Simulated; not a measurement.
**Hf$_{3}$Cu$_{4}$Si$_{2}$: what symmetry allows forces and stress to be**

```
Hf Si Cu
1.0
     6.31673    0.00000    0.00000
    -3.15836    5.47045    0.00000
     0.00000    0.00000    3.75818
Hf Si Cu
3 2 4
Cartesian
  -1.8809 3.2578 1.8791
  1.2775 2.2127 1.8791
  3.7617 0.0000 1.8791
  3.1584 1.8235 0.0000
  0.0000 3.6470 0.0000
  1.5594 0.0000 0.0000
  -0.7797 1.3505 0.0000
  0.0000 0.0000 1.8791
  2.3787 4.1200 0.0000
```

Method: DFT PBE, scalar-relativistic, plane waves, PAW.

Cutoff 420 eV; k points 6×6×10 on the computed 9-atom cell (Γ-centred); Gaussian smearing, width 0.10 eV; no spin polarisation.

This distorted cell has space group P-62m, with 12 operations.

**Question.** Without a calculation: in which directions can each atom feel a force?

**Answer.** A force must be left unchanged by every operation that keeps its atom in place, so it lies in the space that those operations leave fixed. Atoms that the group maps onto each other feel forces of one size.
```json
{"atom": "Hf1", "site symmetry": "m2m", "operations at the site": "4", "equivalent to atom": "1", "allowed force (Cartesian)": "along (-0.50, 0.87, 0.00)"}
{"atom": "Hf2", "site symmetry": "m2m", "operations at the site": "4", "equivalent to atom": "1", "allowed force (Cartesian)": "along (0.50, 0.87, 0.00)"}
{"atom": "Hf3", "site symmetry": "m2m", "operations at the site": "4", "equivalent to atom": "1", "allowed force (Cartesian)": "along (1.00, 0.00, 0.00)"}
{"atom": "Si4", "site symmetry": "-6..", "operations at the site": "6", "equivalent to atom": "4", "allowed force (Cartesian)": "none"}
{"atom": "Si5", "site symmetry": "-6..", "operations at the site": "6", "equivalent to atom": "4", "allowed force (Cartesian)": "none"}
{"atom": "Cu6", "site symmetry": "m2m", "operations at the site": "4", "equivalent to atom": "6", "allowed force (Cartesian)": "along (1.00, 0.00, 0.00)"}
{"atom": "Cu7", "site symmetry": "m2m", "operations at the site": "4", "equivalent to atom": "6", "allowed force (Cartesian)": "along (-0.50, 0.87, 0.00)"}
{"atom": "Cu8", "site symmetry": "-62m", "operations at the site": "12", "equivalent to atom": "8", "allowed force (Cartesian)": "none"}
{"atom": "Cu9", "site symmetry": "m2m", "operations at the site": "4", "equivalent to atom": "6", "allowed force (Cartesian)": "along (0.50, 0.87, 0.00)"}
```

That leaves 2 independent force components of 27. A relaxation in this cell that keeps the symmetry moves the atoms in these directions alone.

**Question.** And the stress tensor?

**Answer.** It must be invariant under the point group, which leaves 2 independent components: yz, xz, xy vanish; xx = yy.

**Question.** Do the computed values obey this?

**Answer.** Yes. Forces (eV/Å):
```
Hf1  0.195 -0.338  0.000
Hf2  0.195  0.338  0.000
Hf3 -0.390  0.000  0.000
Si4  0.000  0.000  0.000
Si5  0.000  0.000  0.000
Cu6  0.363  0.000  0.000
Cu7 -0.181  0.314  0.000
Cu8  0.000  0.000  0.000
Cu9 -0.181 -0.314  0.000
```

Stress (GPa, compression positive, xx yy zz yz xz xy): 8.29 8.29 14.06 0.00 0.00 0.00. The program imposes the same operations on density, forces and stress, so this confirms the analysis and is no independent test of the calculation.

Spin–orbit coupling is left out, which can shift energies with elements as heavy as these.

Cost: 1 run of about 1.4 core-minutes, on Arm Neoverse V1 (shared hosts).